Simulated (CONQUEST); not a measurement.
**HgS under changes of volume**

One of the cells (25.047 Å³/atom); the others are scaled copies at fixed shape and fractional positions:

```
Hg S
1.0
     4.13778    0.00000    0.00000
     0.00000    4.13778    0.00000
     0.00000    0.00000    5.85170
Hg S
2 2
Cartesian
  0.0000 0.0000 0.0000
  2.0689 2.0689 2.9259
  0.0000 2.0689 1.4629
  2.0689 0.0000 4.3888
```

Measurements of this composition are mostly on another form, of space group No. 152.

| Property | Result |
| --- | --- |
| Program | CONQUEST 1.3 |
| Functional | LDA |
| Potentials or basis | PseudoDojo NC LDA, DZP, grid of 40 × 40 × 60 points |
| k mesh | 7 × 7 × 5 |
| Occupations | fermi-dirac, width 0.05 eV |
| Spin | no spin polarisation |

```csv
volume (Å³/atom),energy over the lowest point (meV/atom),pressure (GPa)
23.544,?,?
24.045,6.30,2.5
24.546,0.86,1.0
25.047,0.00,-0.4
25.548,3.22,-1.6
26.049,10.07,-2.7
26.550,20.18,-3.7
```

What does the run at 23.544 Å³/atom give?

Energy over the lowest point 16.83 meV/atom; pressure 4.3 GPa.

Worked out: A Birch-Murnaghan fit of order 3 (a polynomial in V^(-2/3)) to the other rows has its minimum at 24.90 Å³/atom with B0 = V·E''(V) = 67 GPa and B' = 4.7. It gives 16.87 meV/atom at 23.544 Å³/atom, against the run's 16.83, and -dE/dV = 4.3 GPa, against 4.3.

Energies are extrapolated to zero smearing.

Caveats: the basis of atomic orbitals isn't converged, which shifts pressures, moduli and gaps.

Run times: 7 timed runs behind this (LDA equation of state) took 20 to 26 s of wall time each (median 25 s), on one thread of Intel Xeon 6975P-C (Granite Rapids). Launch command: `Conquest`. The hosts were shared, so the times are rough.
